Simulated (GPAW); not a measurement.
Set up this calculation in GPAW 26.7.0, as an ASE script.

| Item | Value |
| --- | --- |
| Task | band structure |
| Functional | C09-vdW |
| Potentials or basis | GPAW PAW data sets (gpaw-data 1.2.1) |
| Cutoff | 800 eV |
| Basis | pw |
| k mesh | 6 × 6 × 4 |
| Occupations | fermi-dirac, width 0.05 eV |
| Spin | spin-orbit coupling, no magnetisation |
| Maxiter | 150 |
| Band path | GXMGZRAZ,XR,MA |
| Band points | 100 |
| spin axis theta (degrees) | 90 |
| spin axis phi (degrees) | 0 |
| Soc after scf | second variation |

The structure of NaBi lies in NaBi.cif:

```cif
data_NaBi
_cell_length_a 3.40520362
_cell_length_b 3.40520362
_cell_length_c 4.86713862
_cell_angle_alpha 90.00000000
_cell_angle_beta 90.00000000
_cell_angle_gamma 90.00000000
_space_group_name_H-M_alt 'P4/mmm'
_space_group_name_Hall '-P 4 2'
_space_group_IT_number 123
loop_
_space_group_symop_operation_xyz
'x,y,z'
'-x,-y,-z'
'-y,x,z'
'y,-x,-z'
'-x,-y,z'
'x,y,-z'
'y,-x,z'
'-y,x,-z'
'x,-y,-z'
'-x,y,z'
'-y,-x,-z'
'y,x,z'
'-x,y,-z'
'x,-y,z'
'y,x,-z'
'-y,-x,z'
loop_
_atom_site_label
_atom_site_type_symbol
_atom_site_symmetry_multiplicity
_atom_site_Wyckoff_symbol
_atom_site_fract_x
_atom_site_fract_y
_atom_site_fract_z
_atom_site_occupancy
Bi1 Bi 1 a 0.0000000000 0.0000000000 0.0000000000 1
Na1 Na 1 d 0.5000000000 0.5000000000 0.5000000000 1
```

The cell is a database's computed one.

The input as run:

run.py

```python
import numpy as np
from ase.dft.bandgap import bandgap
from ase.io import read, write
from gpaw import GPAW, PW
from gpaw.spinorbit import soc_eigenstates

atoms = read('NaBi.cif')

calc = GPAW(mode=PW(800),
            xc={'name': 'C09-vdW', 'backend': 'libvdwxc'},
            kpts={'size': (6, 6, 4), 'gamma': True},
            occupations={'name': 'fermi-dirac', 'width': 0.05},
            nbands=20,
            convergence={'density': 1e-05, 'energy': 1e-05},
            maxiter=150,
            txt='gpaw.txt')
atoms.calc = calc
energy = atoms.get_potential_energy()
forces = atoms.get_forces()
calc.write('gs.gpw')
write('result.traj', atoms)
print(f'Energy: {energy:.6f} eV')
print('Forces (eV/A):')
print(forces.round(4))
print('Fermi level:', round(calc.get_fermi_level(), 4), 'eV')
print(f'Gap: {bandgap(calc)[0]:.4f} eV, direct: {bandgap(calc, direct=True)[0]:.4f} eV')

path = atoms.cell.bandpath('GXMGZRAZ,XR,MA', npoints=100, eps=1e-4)
bs_calc = calc.fixed_density(kpts=path, symmetry='off', nbands=33,
                             convergence={'bands': 'CBM+6.0', 'eigenstates': 1e-6}, txt='bands.txt')
bs = bs_calc.band_structure()
bs.write('bs.json')
print(f'Gap on the path: {bandgap(bs_calc)[0]:.4f} eV')

soc = soc_eigenstates(bs_calc, theta=90, phi=0)
np.savetxt('soc_bands.dat', soc.eigenvalues(), fmt='%.4f')
mesh = soc_eigenstates('gs.gpw', theta=90, phi=0)
np.savetxt('soc_mesh.dat', mesh.eigenvalues(), fmt='%.4f')
print('Fermi level with spin-orbit coupling:', round(mesh.fermi_level, 4), 'eV')
```

Potentials or basis: GPAW PAW data sets (gpaw-data 1.2.1), pw.

Command:

```console
$ OMP_NUM_THREADS=1 python run.py
```

Results of the run:

```
Band gap along the path : none (metal or under the smearing width)
```

Caveat: spin-orbit coupling was added after a scalar SCF, so levels and gaps hold it while energy, forces, pressure and moments don't; this program's spin-orbit splittings come out too wide for heavy elements; the PAW data sets were made with another functional, which shifts forces and pressure a little.

Wall time 100 s on 1 thread of Intel(R) Xeon(R) Platinum 8259CL CPU @ 2.50GHz (Skylake/Cascade Lake), with other jobs on the host, peak memory 0.49 GiB.
